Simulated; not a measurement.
**RbCo₂Se₂: which magnetic state is lowest?**

These are results of an electronic-structure code, DFT PBE, scalar-relativistic, plane waves, PAW, not measurements.

```
Rb Co Se
1.0
    -1.95871    1.95871    6.97611
     1.95871   -1.95871    6.97611
     1.95871    1.95871   -6.97611
Rb Co Se
1 2 2
Direct
  0.00000 0.00000 0.00000
  0.75000 0.25000 0.50000
  0.25000 0.75000 0.50000
  0.34408 0.34408 0.00000
  0.65592 0.65592 0.00000
```

```
plane-wave cutoff                               : 420 eV
Γ-centred k-mesh                                : 12×12×12
occupation rule                                 : Gaussian smearing, 0.1 eV
list of starting moments (μB, in atom order)    : 0 3 3 0 0
check for lower electronic states after the SCF : off
```

All runs keep this geometry, which isn't relaxed for the lowest state (largest force there 0.085 eV/Å, pressure -0.5 GPa) and needn't be a stable compound; relaxing each order can shift differences of a few meV. Signs run over the atoms with starting moments. The large starts are 0 4.5 4.5 0 0 μB. The small starts are 0 0.5 0.5 0 0 μB. Site moments are spin moments in atom-centred spheres that scale with the neighbour distance. The states are those that the runs reached from these starts; a lower one can exist.

Task: Starts tried: no spin; ferromagnetic; large parallel starting moments; antiferromagnetic in the cell, signs +-; small parallel starting moments. Which state comes out lowest, and what are the moments?

Result: The lowest state is ferromagnetic, reached from the start “ferromagnetic” and the start “large parallel starting moments” and the start “small parallel starting moments”, with site moments (μB) Co +0.96 (×2).

| start | ends | energy above lowest (meV/atom) | site moments (μB) | gap on mesh (eV) | P (GPa) |
| --- | --- | --- | --- | --- | --- |
| no spin | non-magnetic | 35.9 | none over 0.05 | metal | -1.6 |
| ferromagnetic | ferromagnetic | 0.00 | Co +0.96 (×2) | metal | -0.5 |
| large parallel starting moments | ferromagnetic | 0.00 | Co +0.96 (×2) | metal | -0.5 |
| antiferromagnetic in the cell, signs +- | antiferromagnetic | 35.6 | Co +0.18, Co -0.18 | metal | -1.6 |
| small parallel starting moments | ferromagnetic | 0.00 | Co +0.96 (×2) | metal | -0.5 |

Cost: 5 runs of about 14 core-minutes in all, on Intel Xeon Platinum 8488C (Sapphire Rapids) (shared hosts).